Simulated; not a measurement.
**CeO2 (Fm-3m): seeking the equilibrium cell**

Aim: the volume at which the pressure of CeO2 (Fm-3m) vanishes.

Method: DFT PBE+U (U_eff = 5 eV on Ce 4f), scalar-relativistic, plane waves, PAW.

**Experimental background.**

“Size Dependence of Lattice Parameter and Electronic Structure in CeO 2 Nanoparticles”, 2020, arxiv:2010.07939 reports, for a powder of CeO2: lattice constant a 5.411 ± 0.001 Å.

The results are compared with them further down.

## 1. The system as given

It takes space group Fm-3m (No. 225, cubic). Conventional cell: a = 5.407 Å, b = 5.407 Å, c = 5.407 Å, α = 90.00°, β = 90.00°, γ = 90.00°. Ce (site symmetry m-3m) is surrounded by 8 O at 2.34 Å. O (site symmetry -43m) is surrounded by 4 Ce at 2.34 Å.

Structure file:

```cif
data_structure
_symmetry_space_group_name_H-M 'P 1'
_symmetry_Int_Tables_number 1
_cell_length_a 3.8235
_cell_length_b 3.8235
_cell_length_c 3.8235
_cell_angle_alpha 60.000
_cell_angle_beta 60.000
_cell_angle_gamma 60.000
_cell_volume 39.53
loop_
_atom_site_label
_atom_site_type_symbol
_atom_site_fract_x
_atom_site_fract_y
_atom_site_fract_z
_atom_site_occupancy
Ce1 Ce 0.00000 0.00000 0.00000 1
O1 O 0.25000 0.25000 0.25000 1
O2 O 0.75000 0.75000 0.75000 1
```

## 2. First run, at the start cell

input.yaml

```yaml
crystal:
  lattice:
    - [0.0, 2.70365, 2.70365]
    - [2.70365, 0.0, 2.70365]
    - [2.70365, 2.70365, 0.0]
  atoms:
    - { symbol: Ce, position: [0.0, 0.0, 0.0] }
    - { symbol: O, position: [0.25, 0.25, 0.25] }
    - { symbol: O, position: [0.75, 0.75, 0.75] }
basis:
  ecutwfc: 420
  ecutrho_ratio: 4
kpoints:
  mp_grid: { grid: [12, 12, 12] }
hamiltonian:
  xc: pbe
  hubbard: { sites: [{ species: Ce, l: f, u_eff: 5.0 }] }
scf:
  occupations: { method: gaussian, width: 0.05 }
output:
  forces: true
  stress: true
  eigenvalues: true
  populations: true
  hubbard: { sites: [{ species: Ce, l: f }] }
```

On the command line:

```console
$ dft run input.yaml --threads 4 --pin off --max-ram 10240MiB --backend cpu --events-out ev --progress --plain --runs-dir out
```

The program printed (excerpt; [...] marks lines left out):

```text
Warning: RAYON_NUM_THREADS=4 ignored (pool sized by the plan → 4); use --threads N
Ce: projections on atomic orbitals take those of the free atom [Kr 4d10] 4f1 5s2 5p6 5d1 6s2, of charge +0.00 (hamiltonian.pseudopotentials.projection_atoms); the dataset's partial waves leave at most 1.4e-5 of an orbital's norm unspanned inside its sphere
O: projections on atomic orbitals take those of the free atom [He] 2s2 2p4, of charge +0.00 (hamiltonian.pseudopotentials.projection_atoms); the dataset's partial waves leave at most 1.9e-8 of an orbital's norm unspanned inside its sphere
band count auto-derived: 22, from the close of a first SCF at 16 (N_el = 24.0; filled up to band 12; 16 by the electrons, moments and atoms)
[...]
Pseudopotentials: kind: paw
Pseudopotential: Ce, paw, valence charge 12, recommended cutoff 420 eV (normal), Ce.paw
Pseudopotential: O, paw, valence charge 6, recommended cutoff 420 eV (normal), O.paw
Functional definition: PBE
[...]
Crystal: 3 atoms, lattice volume = 39.526 Å³
Basis set: ecut = 420 eV, 749 PW (Γ), exchange–correlation on 54×54×54 points (8 copies of the dense FFT grid, shifted against one another)
Bands: 16, of which v1, the nominal top of the filled ones, is band 12 counted from 1 (11 counted from 0)
Symmetry: 48 space group operations
Space group: Fm-3m (ITA 225), of the structure as read, at distance tolerance 3.4e-5 Å
k-points: 72 of 1728
[...]
  k-point 0: bands = ["-21.9786", "-4.8651", "-4.0778", "-4.0778", "-4.0778", "-3.7799", "7.5037", "7.5037", "7.5037", "11.1127", "11.1127", "11.1127", "14.0632", "14.4106", "14.4106", "14.4106"]
[...]
SCF iter   2: F=-7713.841519 eV  HF=-7713.841519 eV  |F-HF|=2.70e-8  |Δ(HF+E_count)|=   4.11e-9  Δρ=8.02e-6  dr2=2.86e-8  ethr=2.40e-11  ⟨swp⟩=7.0  Hψ=6787  notcnv=0
[...]
SCF converged after 15 iterations (13 of them on 16 bands)
Free energy (F): -7713.841519 eV
[...]
E sigma→0 (E₀):  -7713.841519 eV
Fermi energy:    12.780885 eV
[...]
--- Forces (eV/Å), atoms counted from 1 ---
  atom   1  Ce     0.00000000     0.00000000     0.00000000
  atom   2  O      0.00000000     0.00000000     0.00000000
  atom   3  O     -0.00000000     0.00000000    -0.00000000
[...]
--- Stress (GPa, compression-positive) ---
        6.987017       0.000000       0.000000
        0.000000       6.987017      -0.000000
       -0.000000       0.000000       6.987017
  P = ⅓ Tr σ = 6.9870 GPa (69.870 kbar)
--- Band table (eV; the first three rows and the last of 72) ---
[...]
Occupation matrices written to <dir>
--- Löwdin populations: 3 sites ---
  site symbol       q [e]
     0     Ce     10.9881
     1      O      6.4784
     2      O      6.4784
  spilling = 0.002299 (of n_electrons = 24.000000)
--- Occupation matrices: 1 shell (run DFT+U table (all-electron-ortho-atomic); ε = 2.00e-2, under-converged) ---
  Ce0 f_4F: site group Oh (m-3m)
  Ce0 f_4F -      Tr n = 0.3621  λ = 0.028 0.028 0.028 0.048 0.048 0.048 0.135  [3× z(x2-y2) 0.33 (T2u 1.00) T2u(1.00) | 3× z3 0.33 (T1u 1.00) T1u(1.00) | xyz 1.00 (A2u 1.00) A2u(1.00)]
  Tr n, λ and their labels are of the run-group-symmetrised matrices; stabiliser: 96 of 96 elements of G0×{1,Θ} (closed), max defect 3.0e-16 at τ = 4.4e-3
```

Run time: 11 s. Hardware: 4 threads of AMD EPYC (Zen 3), shared host; peak memory 0.45 GiB.

This gives: volume 13.175 Å³/atom, pressure 6.99 GPa, mesh gap 2.40 eV.

## 3. A new volume, run 2

Edit input.yaml of step 2 so:

```diff
@@ -2,5 +2,5 @@
   lattice:
-    - [0.0, 2.70365, 2.70365]
-    - [2.70365, 0.0, 2.70365]
-    - [2.70365, 2.70365, 0.0]
+    - [0.0, 2.744993342, 2.744993342]
+    - [2.744993342, 0.0, 2.744993342]
+    - [2.744993342, 2.744993342, 0.0]
   atoms:
```

On the command line:

```console
$ dft run input.yaml --threads 4 --pin off --max-ram 10240MiB --backend cpu --events-out ev --progress --plain --runs-dir out
```

The program printed:

```text
Warning: RAYON_NUM_THREADS=4 ignored (pool sized by the plan → 4); use --threads N
Ce: projections on atomic orbitals take those of the free atom [Kr 4d10] 4f1 5s2 5p6 5d1 6s2, of charge +0.00 (hamiltonian.pseudopotentials.projection_atoms); the dataset's partial waves leave at most 1.4e-5 of an orbital's norm unspanned inside its sphere
O: projections on atomic orbitals take those of the free atom [He] 2s2 2p4, of charge +0.00 (hamiltonian.pseudopotentials.projection_atoms); the dataset's partial waves leave at most 1.9e-8 of an orbital's norm unspanned inside its sphere
band count auto-derived: 22, from the close of a first SCF at 16 (N_el = 24.0; filled up to band 12; 16 by the electrons, moments and atoms)
Engine: dft, x86_64-unknown-linux-gnu
[... 4 set-up lines as earlier in the session ...]
  parameter kappa = 0.804
  parameter beta = 0.06672455060314922
  exchange = pbe_x(kappa = kappa, mu = beta*pi^2/3)
  correlation = pbe_c(beta = beta)
Crystal: 3 atoms, lattice volume = 41.367 Å³
Basis set: ecut = 420 eV, 869 PW (Γ), exchange–correlation on 54×54×54 points (8 copies of the dense FFT grid, shifted against one another)
Bands: 16, of which v1, the nominal top of the filled ones, is band 12 counted from 1 (11 counted from 0)
[... 1 set-up line as earlier in the session ...]
Space group: Fm-3m (ITA 225), of the structure as read, at distance tolerance 3.5e-5 Å
k-points: 72 of 1728
Non-local potential: Ce, projectors of the file, l = 0: 3, l = 1: 2, l = 2: 2, l = 3: 3
Non-local potential: O, projectors of the file, l = 0: 2, l = 1: 2, l = 2: 1
PAW form: soft (Blöchl's): semilocal exchange-correlation on the pseudo side does not see the compensation charge
PAW one-centre angular grid: Ce, 590 points (default); XC on 64 Gauss nodes
PAW one-centre angular grid: O, 110 points (default); XC on 64 Gauss nodes
Initial density: superposition of atomic densities (chi_scale 0.1, normalization cell, long waves kept (reshape's long-wave potential 0.00 eV rms))
Initial wavefunctions: pseudopotential atomic-orbital guess
Functional: x = pbe(κ = 0.804, μ = 0.2195149727645171), c = pbe(β = 0.06672455060314922)
SCF iter   1: F=—  HF=-7718.139874 eV  |F-HF|=—  |Δ(HF+E_count)|=         —  Δρ=2.14e-1  dr2=1.15e1  ethr=3.10e-3  ⟨swp⟩=4.6  Hψ=5409  notcnv=0
preconditioner: auto → none  [insulator: Δε(μ)=5.711 eV  Ē_g=15.130 eV  σ=0.050 eV  W_gap=1.00  n_scr=14 (ndim 8)  ℏωp=27.1 eV  f_vac=0.002  D(μ)=0.00/eV (n_scr^D=0)  ε∞_Penn≈4.2]
SCF iter   2: F=—  HF=-7717.925327 eV  |F-HF|=—  |Δ(HF+E_count)|=   2.15e-1  Δρ=4.21e-1  dr2=9.01e1  ethr=3.10e-3  ⟨swp⟩=6.5  Hψ=4658  notcnv=0  defer=1  recentre
SCF iter   3: F=—  HF=-7716.360883 eV  |F-HF|=—  |Δ(HF+E_count)|=    1.56e0  Δρ=1.62e-1  dr2=7.31e0  ethr=3.10e-3  ⟨swp⟩=6.6  Hψ=5150  notcnv=0  defer=9
SCF iter   4: F=—  HF=-7714.793606 eV  |F-HF|=—  |Δ(HF+E_count)|=    1.57e0  Δρ=1.13e-1  dr2=3.00e0  ethr=3.10e-3  ⟨swp⟩=5.8  Hψ=4059  notcnv=0  defer=10
SCF iter   5: F=—  HF=-7713.898280 eV  |F-HF|=—  |Δ(HF+E_count)|=   8.95e-1  Δρ=3.01e-2  dr2=3.36e-1  ethr=3.10e-3  ⟨swp⟩=6.8  Hψ=4016  notcnv=0  defer=16
SCF iter   6: F=—  HF=-7713.869423 eV  |F-HF|=—  |Δ(HF+E_count)|=   2.89e-2  Δρ=1.19e-2  dr2=3.86e-2  ethr=1.40e-3  ⟨swp⟩=2.7  Hψ=2023  notcnv=0
SCF iter   7: F=—  HF=-7713.869588 eV  |F-HF|=—  |Δ(HF+E_count)|=   1.65e-4  Δρ=4.27e-3  dr2=6.04e-3  ethr=1.61e-4  ⟨swp⟩=4.6  Hψ=2345  notcnv=0  defer=10
SCF iter   8: F=—  HF=-7713.869510 eV  |F-HF|=—  |Δ(HF+E_count)|=   7.76e-5  Δρ=1.42e-3  dr2=8.19e-4  ethr=2.51e-5  ⟨swp⟩=3.3  Hψ=2431  notcnv=0  defer=1
SCF iter   9: F=—  HF=-7713.869455 eV  |F-HF|=—  |Δ(HF+E_count)|=   5.50e-5  Δρ=5.58e-4  dr2=1.25e-4  ethr=3.41e-6  ⟨swp⟩=2.5  Hψ=1697  notcnv=0
SCF iter  10: F=—  HF=-7713.869465 eV  |F-HF|=—  |Δ(HF+E_count)|=   9.20e-6  Δρ=3.90e-4  dr2=7.37e-5  ethr=5.20e-7  ⟨swp⟩=2.3  Hψ=1632  notcnv=0
SCF iter  11: F=—  HF=-7713.869451 eV  |F-HF|=—  |Δ(HF+E_count)|=   1.37e-5  Δρ=5.12e-5  dr2=8.79e-7  ethr=3.07e-7  ⟨swp⟩=3.0  Hψ=2113  notcnv=0  defer=2
SCF iter  12: F=-7713.869451 eV  HF=-7713.869451 eV  |F-HF|=1.91e-8  |Δ(HF+E_count)|=   3.39e-7  Δρ=9.13e-6  dr2=2.29e-8  ethr=4.17e-10  ⟨swp⟩=9.8  Hψ=9001  notcnv=0
SCF 1, on 16 bands, converged in 12 iterations: F = -7713.869451 eV; the run's SCF on all bands comes behind
The result of the SCF on 16 bands, without a stress, told ahead of the SCF on all bands, whose result is the run's:
SCF converged after 12 iterations
Free energy (F): -7713.869451 eV
Harris-Foulkes:  -7713.869451 eV  (|F-HF|=1.91e-8)
Internal energy: -7713.869451 eV  (E = F + TS)
E sigma→0 (E₀):  -7713.869451 eV
Fermi energy:    11.954658 eV
--- Per-component energies (eV) ---
  E_band       = 13.940351
  E_kinetic    = 744.185258
  E_local      = -945.171601  (includes V_loc(G=0)·N_el)
  E_nonlocal   = 18.452841
  E_hartree    = 335.136354
  E_xc         = -382.642272
  E_vxc        = -450.994129  (∫ρ·V_xc dr)
  E_hubbard    = 1.660859  (on-site DFT+U / exact-exchange correction)
  E_vhub       = 1.521009  (the Hubbard potential's part of the band-sum identity)
  E_paw        = -5780.945304  (= ΣΔE_a)
  E_vpaw       = -24.328641  (= ΣTr[D̂ρ^β])
  E_aug_tail   = 0.004825  (compensation charges beyond the density's cutoff)
  E_ewald      = -1704.550411
  E_smearing   = -0.000000  (= −TS)
  E_closure    = -0.000000  (closes the sum)
  Σ components = -7713.869451   (vs F -7713.869451, Δ=0.00e0)
--- Forces (eV/Å), atoms counted from 1 ---
  atom   1  Ce    -0.00000000     0.00000000    -0.00000000
  atom   2  O     -0.00000000     0.00000000     0.00000000
  atom   3  O     -0.00000000    -0.00000000     0.00000000
  max |Σ_I F_I| component: 3.24e-17 eV/Å
--- Band table (eV; the first three rows and the last of 72) ---
  k-point 0: bands = ["-22.8276", "-5.4827", "-4.9655", "-4.9655", "-4.9655", "-4.4129", "7.0296", "7.0296", "7.0296", "10.4415", "10.4415", "10.4415", "13.0816", "13.4781", "13.4781", "13.4781"]
  k-point 1: bands = ["-22.8177", "-5.9588", "-4.9782", "-4.9782", "-4.5609", "-4.3778", "7.0944", "7.0944", "7.2012", "10.3573", "10.3981", "10.3981", "13.0900", "13.4719", "13.4719", "13.4786"]
  k-point 2: bands = ["-22.7905", "-6.5667", "-5.0127", "-5.0127", "-4.6702", "-3.7504", "7.2685", "7.2685", "7.6651", "10.1503", "10.2905", "10.2905", "13.1153", "13.4461", "13.4461", "13.4799"]
  k-point 71: bands = ["-22.6251", "-7.3738", "-7.3738", "-5.4400", "-2.7970", "-2.7970", "7.9640", "8.3717", "9.7513", "9.7513", "10.1426", "10.2513", "13.1641", "13.2819", "13.2819", "13.4966"]
Bands: 22, of which v1, the nominal top of the filled ones, is band 12 counted from 1 (11 counted from 0)
Initial density: handed on by an earlier stage of this run
iter 1 solved again at ethr=2.25e-8 eV; its pass at ethr=3.10e-3 eV (dr2=5.40e-6 eV) is discarded
SCF iter   1: F=—  HF=-7713.869451 eV  |F-HF|=—  |Δ(HF+E_count)|=         —  Δρ=9.27e-6  dr2=2.33e-8  ethr=2.25e-8  ⟨swp⟩=4.1  Hψ=12794  notcnv=0
preconditioner: auto → none  [insulator: Δε(μ)=2.229 eV  Ē_g=11.979 eV  σ=0.050 eV  W_gap=1.00  n_scr=14 (ndim 8)  ℏωp=27.1 eV  f_vac=0.039  D(μ)=0.00/eV (n_scr^D=0)  ε∞_Penn≈6.1]
SCF iter   2: F=-7713.869451 eV  HF=-7713.869451 eV  |F-HF|=6.03e-8  |Δ(HF+E_count)|=   3.03e-8  Δρ=1.13e-5  dr2=6.44e-8  ethr=9.69e-11  ⟨swp⟩=7.0  Hψ=7563  notcnv=0
SCF 2 converged in 2 iterations: F = -7713.869451 eV  dr2 = 6.44e-8
SCF converged after 14 iterations (12 of them on 16 bands)
Free energy (F): -7713.869451 eV
Harris-Foulkes:  -7713.869451 eV  (|F-HF|=6.03e-8)
Internal energy: -7713.869451 eV  (E = F + TS)
E sigma→0 (E₀):  -7713.869451 eV
Fermi energy:    11.954835 eV
--- Per-component energies (eV) ---
  E_band       = 13.941529
  E_kinetic    = 744.186352
  E_local      = -945.168983  (includes V_loc(G=0)·N_el)
  E_nonlocal   = 18.447748
  E_hartree    = 335.136981
  E_xc         = -382.642889
  E_vxc        = -450.994965  (∫ρ·V_xc dr)
  E_hubbard    = 1.660648  (on-site DFT+U / exact-exchange correction)
  E_vhub       = 1.520790  (the Hubbard potential's part of the band-sum identity)
  E_paw        = -5780.943721  (= ΣΔE_a)
  E_vpaw       = -24.326741  (= ΣTr[D̂ρ^β])
  E_aug_tail   = 0.004825  (compensation charges beyond the density's cutoff)
  E_ewald      = -1704.550411
  E_smearing   = -0.000000  (= −TS)
  E_closure    = 0.000000  (closes the sum)
  Σ components = -7713.869451   (vs F -7713.869451, Δ=0.00e0)
--- Forces (eV/Å), atoms counted from 1 ---
  atom   1  Ce     0.00000000    -0.00000000     0.00000000
  atom   2  O     -0.00000000     0.00000000     0.00000000
  atom   3  O     -0.00000000     0.00000000     0.00000000
  max |Σ_I F_I| component: 2.78e-17 eV/Å
--- Stress (GPa, compression-positive) ---
       -1.759874      -0.000000       0.000000
       -0.000000      -1.759874       0.000000
        0.000000       0.000000      -1.759874
  P = ⅓ Tr σ = -1.7599 GPa (-17.599 kbar)
--- Band table (eV; the first three rows and the last of 72) ---
  k-point 0: bands = ["-22.8274", "-5.4827", "-4.9654", "-4.9654", "-4.9654", "-4.4129", "7.0296", "7.0296", "7.0296", "10.4415", "10.4415", "10.4415", "13.0820", "13.4785", "13.4785", "13.4785", "13.7804", "13.7804", "13.7804", "16.1946", "16.1946", "17.3462"]
  k-point 1: bands = ["-22.8175", "-5.9587", "-4.9781", "-4.9781", "-4.5609", "-4.3778", "7.0944", "7.0944", "7.2011", "10.3573", "10.3981", "10.3981", "13.0903", "13.4723", "13.4723", "13.4790", "13.7319", "13.7467", "13.7467", "16.2994", "16.2994", "17.5701"]
  k-point 2: bands = ["-22.7903", "-6.5666", "-5.0126", "-5.0126", "-4.6702", "-3.7503", "7.2685", "7.2685", "7.6651", "10.1503", "10.2906", "10.2906", "13.1157", "13.4464", "13.4464", "13.4803", "13.6159", "13.6905", "13.6905", "16.5382", "16.5382", "18.0859"]
  k-point 71: bands = ["-22.6249", "-7.3737", "-7.3737", "-5.4399", "-2.7969", "-2.7969", "7.9640", "8.3717", "9.7513", "9.7513", "10.1425", "10.2513", "13.1645", "13.2822", "13.2822", "13.4970", "13.4970", "13.5494", "13.6663", "16.6344", "17.5914", "18.9676"]
Occupation matrices written to <dir>
--- Löwdin populations: 3 sites ---
  site symbol       q [e]
     0     Ce     10.9434
     1      O      6.5003
     2      O      6.5003
  spilling = 0.002333 (of n_electrons = 24.000000)
--- Occupation matrices: 1 shell (run DFT+U table (all-electron-ortho-atomic); ε = 2.00e-2, under-converged) ---
  Ce0 f_4F: site group Oh (m-3m)
  Ce0 f_4F -      Tr n = 0.3601  λ = 0.026 0.026 0.026 0.048 0.048 0.048 0.138  [3× z(x2-y2) 0.33 (T2u 1.00) T2u(1.00) | 3× z3 0.33 (T1u 1.00) T1u(1.00) | xyz 1.00 (A2u 1.00) A2u(1.00)]
  Tr n, λ and their labels are of the run-group-symmetrised matrices; stabiliser: 96 of 96 elements of G0×{1,Θ} (closed), max defect 3.1e-16 at τ = 8.4e-3
```

Run time: 10 s. Hardware: 4 threads of AMD EPYC (Zen 3), shared host; peak memory 0.45 GiB.

Read off: volume 13.789 Å³/atom, pressure -1.76 GPa, gap on the mesh 2.23 eV.

(Part 1 of 2 ends here.)
